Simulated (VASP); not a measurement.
# Sr2CuTeO6 (I4/m) in VASP: single point with PBE

Aim: the single point of Sr2CuTeO6 with PBE.

All numbers are computed with VASP 6.6.1; they aren't measurements. Logs are shortened: lines on timing, memory, paths and dates and some standing lists are left out, and cuts for length are marked.

## 1. The structure

The structure is tetragonal, space group I4/m (No. 87). Conventional cell: a = 5.492 Å, b = 5.492 Å, c = 8.561 Å, α = 90.00°, β = 90.00°, γ = 90.00°. Around O (site symmetry m) lie 1 Te at 1.96 Å and 1 Cu at 1.98 Å. Around O (site symmetry 4) lie 1 Te at 1.88 Å. Sr (site symmetry -4) has 8 O at 2.67 to 2.76 Å as nearest neighbours. Cu (site symmetry 4/m) has 4 O at 1.98 Å as nearest neighbours. Around Te (site symmetry 4/m) lie 6 O at 1.88 to 1.96 Å.

## 2. Single point, PBE

INCAR reads:

```
PREC = Accurate ; ENCUT = 520
EDIFF = 1E-6 ; ISMEAR = -1
SIGMA = 0.1 ; LREAL = F
LASPH = T ; NELM = 100
ALGO = Fast ; ISIF = 2
LWAVE = F ; LCHARG = T
GGA = PE ; LELF = T
LVHAR = T ; NBANDS = 48
```

KPOINTS reads:

```
regular mesh
0
Gamma
  6 6 6
```

POSCAR reads:

```
Sr2CuTeO6
1.0
    0.0000000000      5.4917010000      0.0000000000
    5.4917010000      0.0000000000      0.0000000000
    2.7458500000      2.7458500000     -4.2806710000
O Sr Cu Te
6 2 1 1
Direct
    0.2060000000      0.2970000000      0.0000000000
    0.2970000000      0.7940000000      0.0000000000
    0.7940000000      0.7030000000      1.0000000000
    0.7030000000      0.2060000000      0.0000000000
    0.2800000000      0.2800000000      0.4400000000
    0.7200000000      0.7200000000      0.5600000000
    0.7500000000      0.2500000000      0.5000000000
    0.2500000000      0.7500000000      0.5000000000
    0.0000000000      0.0000000000      0.0000000000
    0.5000000000      0.5000000000      0.0000000000
```

Potentials or basis: VASP PAW PBE potentials, release 64 (O, Sr_sv, Cu, Te).

On the command line:

```sh
$ cat potpaw_PBE.64/O/POTCAR potpaw_PBE.64/Sr_sv/POTCAR potpaw_PBE.64/Cu/POTCAR potpaw_PBE.64/Te/POTCAR > POTCAR
$ mpirun -np 1 vasp_std > vasp.out
```

OUTCAR:

```text
PREC = Accurate
   ENCUT = 520
   EDIFF = 1E-6
   ISMEAR = -1
   LREAL = F
   LASPH = T
   NELM = 100
   ISIF = 2
   GGA = PE

 ion  position               nearest neighbor table
   1  0.206  0.297  0.000-  10 1.96   9 1.98   8 2.67   7 2.67   7 3.14   8 3.14
   2  0.297  0.794  0.000-  10 1.96   9 1.98   8 2.67   7 2.67   8 3.14   7 3.14
   3  0.794  0.703  0.000-  10 1.96   9 1.98   7 2.67   8 2.67   8 3.14   7 3.14
   4  0.703  0.206  0.000-  10 1.96   9 1.98   7 2.67   8 2.67   7 3.14   8 3.14
   5  0.280  0.280  0.440-  10 1.88   8 2.76   7 2.76   8 2.76   7 2.76
   6  0.720  0.720  0.560-  10 1.88   8 2.76   7 2.76   7 2.76   8 2.76
   7  0.750  0.250  0.500-   4 2.67   3 2.67   1 2.67   2 2.67   5 2.76   6 2.76   5 2.76   6 2.76
                             4 3.14   1 3.14   3 3.14   2 3.14  10 3.48  10 3.48   9 3.48   9 3.48
   8  0.250  0.750  0.500-   2 2.67   1 2.67   3 2.67   4 2.67   5 2.76   6 2.76   5 2.76   6 2.76
                             2 3.14   3 3.14   1 3.14   4 3.14   9 3.48  10 3.48   9 3.48  10 3.48
   9  0.000  0.000  0.000-   1 1.98   2 1.98   3 1.98   4 1.98   7 3.48   8 3.48   7 3.48   8 3.48
                             7 3.48   8 3.48   7 3.48   8 3.48
  10  0.500  0.500  0.000-   5 1.88   6 1.88   3 1.96   4 1.96   1 1.96   2 1.96   7 3.48   8 3.48
                             7 3.48   8 3.48   8 3.48   7 3.48   8 3.48   7 3.48

  LATTYP: Found a body centered tetragonal cell.
 ALAT       =     5.4917010000
 C/A-ratio  =     1.5589599652

  Lattice vectors:

 A1 = (  -2.7458500000,   2.7458510000,   4.2806710000)
 A2 = (   2.7458510000,  -2.7458500000,   4.2806710000)
 A3 = (   2.7458500000,   2.7458500000,  -4.2806710000)

Analysis of symmetry for initial positions (statically):
=====================================================================
 Subroutine PRICEL returns:
 Original cell was already a primitive cell.

 Routine SETGRP: Setting up the symmetry group for a
 body centered tetragonal supercell.

 Subroutine GETGRP returns: Found  8 space group operations
 (whereof  8 operations were pure point group operations)
 out of a pool of 16 trial point group operations.

The static configuration has the point symmetry C_4h.

Analysis of symmetry for dynamics (positions and initial velocities):
=====================================================================
 Subroutine PRICEL returns:
 Original cell was already a primitive cell.

 Routine SETGRP: Setting up the symmetry group for a
 body centered tetragonal supercell.

 Subroutine GETGRP returns: Found  8 space group operations
 (whereof  8 operations were pure point group operations)
 out of a pool of 16 trial point group operations.

The dynamic configuration has the point symmetry C_4h.

 Subroutine INISYM returns: Found  8 space group operations
 (whereof  8 operations are pure point group operations),
 and found     1 'primitive' translations

----------------------------------------------------------------------------------------

                                     Primitive cell

  volume of cell :     129.0998

  direct lattice vectors                    reciprocal lattice vectors
     0.000000000  5.491701000  0.000000000     0.000000000  0.182092944  0.116804097
     5.491701000  0.000000000  0.000000000     0.182092944  0.000000000  0.116804097
     2.745850000  2.745850000 -4.280671000     0.000000000  0.000000000 -0.233608236

  length of vectors
     5.491701000  5.491701000  5.779578588     0.216335473  0.216335473  0.233608236

  position of ions in fractional coordinates (direct lattice)
     0.206000000  0.297000000  0.000000000
     0.297000000  0.794000000  0.000000000
     0.794000000  0.703000000  0.000000000
     0.703000000  0.206000000  0.000000000
     0.280000000  0.280000000  0.440000000
     0.720000000  0.720000000  0.560000000
     0.750000000  0.250000000  0.500000000
     0.250000000  0.750000000  0.500000000
     0.000000000  0.000000000  0.000000000
     0.500000000  0.500000000  0.000000000

  ion indices of the primitive-cell ions
   primitive index   ion index
                 1           1
                 2           2
                 3           3
                 4           4
                 5           5
                 6           6
                 7           7
                 8           8
                 9           9
                10          10

----------------------------------------------------------------------------------------

 KPOINTS: regular mesh

Automatic generation of k-mesh.
 Grid dimensions read from file:
 generate k-points for:    6    6    6

 Generating k-lattice:

  Cartesian coordinates                     Fractional coordinates (reciprocal lattice)
     0.000000000  0.030348824  0.019467349     0.166666667  0.000000000  0.000000000
     0.030348824  0.000000000  0.019467349     0.000000000  0.166666667  0.000000000
     0.000000000  0.000000000 -0.038934706     0.000000000  0.000000000  0.166666667

  Length of vectors
     0.036055912  0.036055912  0.038934706

  Shift w.r.t. Gamma in fractional coordinates (k-lattice)
     0.000000000  0.000000000  0.000000000

 Subroutine IBZKPT returns following result:
 ===========================================

 Found     36 irreducible k-points:

 Following reciprocal coordinates:
            Coordinates               Weight
  0.000000  0.000000  0.000000      1.000000
  0.166667  0.000000  0.000000      8.000000
  0.333333  0.000000  0.000000      8.000000
  0.500000  0.000000  0.000000      4.000000
  0.166667  0.166667  0.000000      8.000000
  0.333333  0.166667  0.000000      8.000000
[... 16 lines left out ...]
  0.333333  0.333333  0.166667      8.000000
  0.500000  0.333333  0.166667      8.000000
 [... further k-points ...]
   k-points           NKPTS =     36   k-points in BZ     NKDIM =     36   number of bands    NBANDS=     48
   number of dos      NEDOS =    301   number of ions     NIONS =     10
   total plane-waves  NPLWV =  84672
   dimension x,y,z NGX =    42 NGY =   42 NGZ =   48
   dimension x,y,z NGXF=    84 NGYF=   84 NGZF=   96
   ions per type =               6   2   1   1
   NGX,Y,Z   is equivalent  to a cutoff of  12.71, 12.71, 13.81 a.u.
   NGXF,Y,Z  is equivalent  to a cutoff of  25.43, 25.43, 27.61 a.u.
 SYSTEM =  unknown system
   PREC   = accura    normal or accurate (medium, high low for compatibility)
   ISTART =      0    job   : 0-new  1-cont  2-samecut
   ICHARG =      2    charge: 1-file 2-atom 10-const
   ISPIN  =      1    spin polarized calculation?
   LNONCOLLINEAR =      F non collinear calculations
   LSORBIT =      F    spin-orbit coupling
   LASPH  =      T    aspherical Exc in radial PAW
   ENCUT  =  520.0 eV  38.22 Ry    6.18 a.u.  10.21 10.21 10.75*2*pi/ulx,y,z
   NELM   =    100;   NELMIN=  2; NELMDL= -5     # of ELM steps
   EDIFF  = 0.1E-05   stopping-criterion for ELM
   LREAL  =      F    real-space projection
   EDIFFG = 0.1E-04   stopping-criterion for IOM
   NSW    =      0    number of steps for IOM
   IBRION =     -1    ionic relax: 0-MD 1-quasi-New 2-CG
   NFREE  =      0    steps in history (QN), initial steepest desc. (CG)
   ISIF   =      2    stress and relaxation
   ISYM   =      2    0-nonsym 1-usesym 2-fastsym
   POTIM  = 0.5000    time-step for ionic-motion
   TEBEG  =    0.0;   TEEND  =   0.0 temperature during run
   PSTRESS=    0.0 pullay stress
   NELECT =      73.0000    total number of electrons
   NUPDOWN=      -1.0000    fix difference up-down
   EMIN   =  10.00;   EMAX   =-10.00  energy-range for DOS
   EFERMI =   0.00;   METHOD = LEGACY
   ISMEAR =    -1;   SIGMA  =   0.10  broadening in eV -4-tet -1-fermi 0-gaus
   EFERMI_NEDOS =   21; number of points for ismear=-14 and -15
   IALGO  =     68    algorithm
   IMIX   =      4    mixing-type and parameters
     AMIX     =   0.40;   BMIX     =  1.00
     AMIX_MAG =   1.60;   BMIX_MAG =  1.00
  volume/ion in A,a.u.               =      12.91        87.12
  Fermi-wavevector in a.u.,A,eV,Ry     =   1.353757  2.558229 24.934810  1.832657
  Thomas-Fermi vector in A             =   2.480985
   LORBIT       =      0    0 simple, 1 ext, 2 COOP (PROOUT), +10 PAW based schemes
   GGA     = PE    functional components
   LHFCALC =     F    Hartree Fock is set to
   AEXX    =    0.0000 exact exchange contribution
   IVDW    =     0    specifies the selected vdW correction
   LEPSILON=     F    determine dielectric tensor
   LRPA    =     F    only Hartree local field effects (RPA)
 non-spin polarized calculation
 RMM-DIIS sequential band-by-band and
  energy-cutoff  :      520.00
  volume of cell :      129.10
 maximum number of plane-waves:      3508
 NGX is ok and might be reduce to    42
   NGX = 21   NGY = 21   NGZ = 21

 number of electron      73.0000007 magnetization

 Free energy of the ion-electron system (eV)
  ---------------------------------------------------
  ext. energy  EPLUGINS =         0.00000000
  ---------------------------------------------------
  free energy    TOTEN  =       -57.64452821 eV

  energy without entropy =      -57.53656917  energy(sigma->0) =      -57.59054869

 E-fermi :   4.5210     XC(G=0): -10.8481

 val. band max:        4.5194087923   @ k =   0.3333   0.0000   0.0000
 cond. band min:       4.5222652125   @ k =  -0.1667   0.3333   0.0000
 fundamental gap:      0.0028564203
 Fermi energy:         4.5209622903

 k-point     1 :       0.0000    0.0000    0.0000
  band No.  band energies     occupation
      1     -28.8988      2.00000
      2     -28.8494      2.00000
      3     -15.5938      2.00000
      4     -13.6008      2.00000
      5     -13.2778      2.00000
      6     -13.2778      2.00000
[... 40 lines left out ...]
     47      11.9377      0.00000
     48      12.7246      0.00000
[... 1171 lines left out ...]
     47      12.7437      0.00000
     48      12.9423      0.00000

 [... further k-points ...]

------------------------ aborting loop because EDIFF is reached ----------------------------------------

  FORCE on cell =-STRESS in cart. coord.  units (eV):
  Direction    XX          YY          ZZ          XY          YZ          ZX
  --------------------------------------------------------------------------------------
  -------------------------------------------------------------------------------------
  Total        1.3708498      1.3708498      5.2902020     -0.0000001      0.0000006      0.0000006
  in kB       17.0127627     17.0127627     65.6533994     -0.0000013      0.0000077      0.0000077
  external PRESSURE =      33.2263083 kB  Pullay stress =       0.0000000 kB

 VOLUME and BASIS-vectors are now :
 -----------------------------------------------------------------------------
  energy-cutoff  :      520.00
  volume of cell :      129.10
      direct lattice vectors                 reciprocal lattice vectors
     0.000000000  5.491701000  0.000000000     0.000000000  0.182092944  0.116804097
     5.491701000  0.000000000  0.000000000     0.182092944  0.000000000  0.116804097
     2.745850000  2.745850000 -4.280671000     0.000000000  0.000000000 -0.233608236

 POSITION                                       TOTAL-FORCE (eV/Angst)
 -----------------------------------------------------------------------------------
      1.63104      1.13129      0.00000        -0.036252     -0.235968     -0.000000
      4.36041      1.63104      0.00000         0.235968     -0.036252     -0.000000
      3.86067      4.36041      0.00000         0.036252      0.235968      0.000000
      1.13129      3.86067      0.00000        -0.235968      0.036252      0.000000
      2.74585      2.74585     -1.88350        -0.000000     -0.000000     -1.358405
      5.49170      5.49170     -2.39718         0.000000      0.000000      1.358405
      2.74585      5.49170     -2.14034         0.000000      0.000000      0.000000
      5.49170      2.74585     -2.14034         0.000000      0.000000     -0.000000
      0.00000      0.00000      0.00000         0.000000      0.000000      0.000000
      2.74585      2.74585      0.00000         0.000000      0.000000      0.000000
 -----------------------------------------------------------------------------------
    total drift:                                0.000000     -0.000000      0.000000

  FREE ENERGIE OF THE ION-ELECTRON SYSTEM (eV)
  ---------------------------------------------------
  free  energy   TOTEN  =       -57.6445282142 eV

  energy  without entropy=      -57.5365691683  energy(sigma->0) =      -57.59054869
```

It took 15 min on 1 thread of AMD EPYC 7R13 (Zen 3), shared host; peak memory 0.38 GiB.

What came out:

```
Free energy            : -57.6445 eV
Pressure               : 3.3 GPa
Largest force          : 1.358 eV/Å
Band gap on the k mesh : none (metal or under the smearing width)
```

Forces on the atoms (eV/Å):
```
O   -0.036 -0.236  0.000
O    0.236 -0.036  0.000
O    0.036  0.236  0.000
O   -0.236  0.036  0.000
O    0.000  0.000 -1.358
O    0.000  0.000  1.358
Sr   0.000  0.000  0.000
Sr   0.000  0.000  0.000
Cu   0.000  0.000  0.000
Te   0.000  0.000  0.000
```

Levels at points of the mesh, in eV from the Fermi level:
| k point | band 34 | band 35 | band 36 | band 37 | band 38 | band 39 | band 40 | band 41 |
| --- | --- | --- | --- | --- | --- | --- | --- | --- |
| (0.00, 0.00, 0.00) | -0.76 | -0.76 | -0.43 | 0.47 | 1.53 | 4.43 | 5.09 | 5.27 |
| (0.50, 0.00, 0.00) | -1.16 | -1.03 | -0.69 | -0.13 | 3.20 | 5.17 | 6.11 | 6.45 |
| (0.50, 0.50, 0.00) | -0.84 | -0.72 | -0.56 | 0.09 | 4.17 | 6.25 | 6.62 | 6.63 |
| (0.00, 0.00, 0.50) | -0.76 | -0.76 | -0.66 | 0.48 | 3.70 | 5.49 | 5.94 | 6.98 |

Caveat: an odd number of electrons without spin polarisation forces a metal; a magnetic or distorted state may lie lower; the run has no spin polarisation; semilocal functionals often make such compounds metallic where correlation or magnetic order opens a gap, which also shifts bond lengths.
